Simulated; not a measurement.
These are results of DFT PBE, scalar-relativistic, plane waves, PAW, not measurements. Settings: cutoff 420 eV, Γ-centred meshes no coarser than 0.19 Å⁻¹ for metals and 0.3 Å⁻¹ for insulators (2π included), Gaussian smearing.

Temperature and zero-point effects are left out. Larger cells and other orderings weren't all tried, so the list isn't exhaustive. The k mesh leaves about 4 meV/atom of noise in metals. No run is spin-polarised.

5 distinct structures were compared, and only named types are asked about.

Which is lower for SiP2, the pyrite or the cubic Laves (C15) structure, and by how much?

The pyrite structure, by 936 meV/atom. It takes 15.8 Å³/atom against 15.5.

Cost: 7 of the runs behind this (PBE cell relaxation) took 8.6 s to 30 min of wall time each (median 85 s), on one thread of various Arm Neoverse and Intel Xeon processors (where recorded). Some shared hosts; development build.
